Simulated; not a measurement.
A vibration from a frozen displacement in SiO$_{2}$

Method: DFT r2SCAN, scalar-relativistic, plane waves, PAW. The runs took a 500 eV cutoff, a Γ-centred 6×6×4 mesh and Gaussian smearing (0.05 eV). No spin polarisation. Energies are free energies at this smearing, counted from the undisturbed cell; pressure is positive in compression.

Reference structure (relaxed at this level; this form isn't the usual structure):

```
Si O
1.0
     5.05968    0.00000    0.00000
    -2.52984    4.38181    0.00000
     0.00000    0.00000    5.54109
Si O
3 6
Direct
  0.00000 0.50000 0.33333
  0.50000 0.50000 0.66667
  0.50000 0.00000 0.00000
  0.58350 0.79175 0.83333
  0.79175 0.58350 0.50000
  0.79175 0.20825 0.16667
  0.41650 0.20825 0.83333
  0.20825 0.41650 0.50000
  0.20825 0.79175 0.16667
```

Atom 4 (O) is moved by x along the Cartesian unit vector (0.707, -0.707, 0.000); the cell and all other atoms stay fixed. The cell's volume is 122.85 Å³; the moved atoms weigh 15.999 u together and the others 164.250 u.

```
  x (Å)  ΔE (meV/cell) total force on the moved atoms along the move (eV/Å) pressure (GPa)
-0.2000         887.29                                                9.3991          3.2316
-0.1333         379.89                                                5.8939          1.5145
-0.0667          92.19                                                2.8037          0.4412
 0.0000           0.00                                               -0.0004         -0.0297
 0.0333          22.19                                               -1.3261         -0.0497
 0.0667          88.22                                               -2.6229          0.0687
 0.1000         196.77                                               -3.8940          0.3214
 0.1333         347.42                                               -5.1524          0.7040
 0.1667         540.51                                               -6.4094          1.2152
 0.2000         774.81                                               -7.6631          1.8486
```

Task: What frequency belongs to this motion?

Result: The force constant is k = −dF/dx = 40.554 eV/Å², from the parabola through x = -0.0667, 0 and 0.0333. In every cell the moved atoms swing against the rest, so the mass is μ = m₁m₂/(m₁ + m₂) = 14.579 u, and ν̃ = 521.5 cm⁻¹ × √(|k|/μ) = 870 cm⁻¹. The pattern needn't be a normal mode: ν̃² is then a weighted mean of the squared nonzero frequencies at the zone centre of this cell, taken without macroscopic field, so it lies between the lowest and the highest of them.

Task: How far does the harmonic law reach?

Result: At x = -0.200 Å, kx²/2 = 811.08 meV against the computed 887.29 meV (+9.4 %): the well stiffens in this direction at large amplitude.

The stiff restoring force reflects the strong, partly ionic and partly covalent Si–O bond. In this β-quartz-type framework, the displacement runs largely along the line between the oxygen's two silicon neighbours, shortening one bond while stretching the other. It also has a transverse part, so 870 cm⁻¹ probably averages hard antisymmetric stretching with softer bending and rocking, and shouldn't be assigned to a single stretching band.

The well is skewed rather than uniformly stiffened: at 0.2000 Å the energy of 774.81 meV falls below the harmonic 811.08 meV, whereas the opposite displacement lies above it. The bent Si–O–Si bridge explains this, because negative displacement drives the oxygen more directly towards one silicon, where short-range repulsion rises steeply.

The positive curvature doesn't establish that the framework is dynamically stable. The well-known instability of β-quartz towards α-quartz involves cooperative tilting of nearly rigid tetrahedra, which barely strains the Si–O bonds; moving one oxygen alone deforms them and can mask that soft motion.

Run times: 10 of the runs behind this (r2SCAN single point; inputs of 9 atoms) took 4.7 to 37 s of wall time each (median 27 s), on 2 threads of Arm Neoverse V2 or Intel Xeon 6975P-C (Granite Rapids). Launch command: `dft run input.yaml --threads 2 --pin off --max-ram 5120MiB --backend cpu --events-out ev --progress --plain --runs-dir out`. The hosts were shared, and the program was a development build.
